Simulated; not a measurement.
Crystal: InGaN2.

```
CELL_PARAMETERS angstrom
3.39929 0.00000 0.00000
-1.69964 2.94387 0.00000
0.00000 0.00000 5.55161
ATOMIC_POSITIONS crystal
In 0.00000 0.00000 0.99840
Ga 0.66667 0.33333 0.49536
N 0.00000 0.00000 0.60222
N 0.66667 0.33333 0.14562
```

The cell comes from a database or a generator and needn't be the stable form of this composition.

```yaml
Program: an electronic-structure code
Task: single point
Functional: PBE
Potentials_or_basis: built-in PAW
Cutoff: "420 eV (not typed: the program's choice for these potentials)"
k_mesh: 9 × 9 × 5
Occupations: fermi-dirac, width 0.05 eV
Spin: no spin polarisation
```

On this cell: pressure 0.0 GPa; largest force 0.059 eV/Å; band gap on the k mesh 0.23 eV, direct.

The same run follows on a disturbed copy (atoms moved at random, drawn with an rms of 0.05 Å):

```
In Ga N
1.0
     3.39929    0.00000    0.00000
    -1.69964    2.94387    0.00000
     0.00000    0.00000    5.55161
In Ga N
1 1 2
Direct
  0.99160 0.99699 0.99553
  0.66612 0.31575 0.49121
  0.01377 0.01119 0.59958
  0.67098 0.33996 0.14601
```

Q: What changes?

A: The energy moves by +9.8 meV/atom; pressure 0.3 GPa; largest force 0.630 eV/Å; band gap on the k mesh 0.22 eV, direct.

Forces on the atoms (eV/Å):
```
In   0.296  0.299 -0.035
Ga  -0.038  0.550  0.306
N   -0.042 -0.507  0.128
N   -0.217 -0.342 -0.398
```

Stress tensor (GPa, compression positive):
```
-0.71 -0.67 -0.62
-0.67  0.17 -1.03
-0.62 -1.03  1.35
```

Caveats: odd divisions of the mesh miss points on the zone boundary, where band edges often lie, so the gap on the mesh can be too wide; spin-orbit coupling is left out, which moves the levels of the heavy elements.

Timing: of two timed runs behind this (PBE single point; inputs of 4 atoms), the shorter needed 2.6 s of wall time and the longer 9.4 s, on 2 threads of AMD EPYC 7B13 (Zen 3). Launch command: `dft run input.yaml --threads 2 --pin off --max-ram 5120MiB --backend cpu --events-out ev --progress --plain --runs-dir out`. The hosts were shared, and the program was a development build.
